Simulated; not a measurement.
BiO under changes of volume

One of the cells (21.630 Å³/atom); the others are scaled copies at fixed shape and fractional positions:

```xyz
2
Lattice="1.9999 1.1546 3.1223 -1.9999 1.1546 3.1223 0.0000 -2.3093 3.1223" Properties=species:S:1:pos:R:3 pbc="T T T"
Bi    0.0000    0.0000    0.0681
O     0.0000    0.0000    2.5078
```

The cell comes from a database or a generator and needn't be the stable form of this composition.

- Program: an electronic-structure code
- Functional: r2SCAN
- Potentials or basis: all-electron LAPW, scalar-relativistic
- Cutoff: 295 eV (chosen from the basis error)
- Basis error allowed: 0.001 eV/atom
- k mesh: 8 × 8 × 8
- Occupations: fermi-dirac, width 0.05 eV
- Spin: no spin polarisation

```tsv
volume (Å³/atom)	energy over the lowest point (meV/atom)	pressure (GPa)	largest force (eV/Å)
20.332	?	?	?
20.765	1.63	1.5	0.042
21.197	0.00	-0.3	0.032
21.630	3.10	-2.0	0.023
22.063	10.40	-3.4	0.014
22.495	21.50	-4.8	0.006
22.928	35.97	-5.9	0.001
```

Task: What does the run at 20.332 Å³/atom give?

Result: Energy over the lowest point 8.52 meV/atom; pressure 3.6 GPa; largest force 0.052 eV/Å.

Worked out: A Birch-Murnaghan fit of order 3 (a polynomial in V^(-2/3)) to the other rows has its minimum at 21.12 Å³/atom with B0 = V·E''(V) = 87 GPa and B' = 4.5 at fixed shape and positions, which overstates the stiffness. It gives 8.55 meV/atom at 20.332 Å³/atom, against the run's 8.52, and -dE/dV = 3.6 GPa, against 3.6.

Energies are extrapolated to zero smearing.

Caveats: an odd number of electrons without spin polarisation forces a metal; a magnetic or distorted state may lie lower.

The runs don't all hold the same shells in valence.

Timing: 7 timed runs behind this (r2SCAN single point; inputs of 2 atoms) took 12 to 14 s of wall time each (median 14 s), on one thread of AMD EPYC 9R45 (Zen 5). Launch command: `dft run input.yaml --threads 1 --pin off --max-ram 3072MiB --backend cpu --events-out ev --progress --plain --runs-dir out`. The hosts were shared with other jobs. The program was a development build.
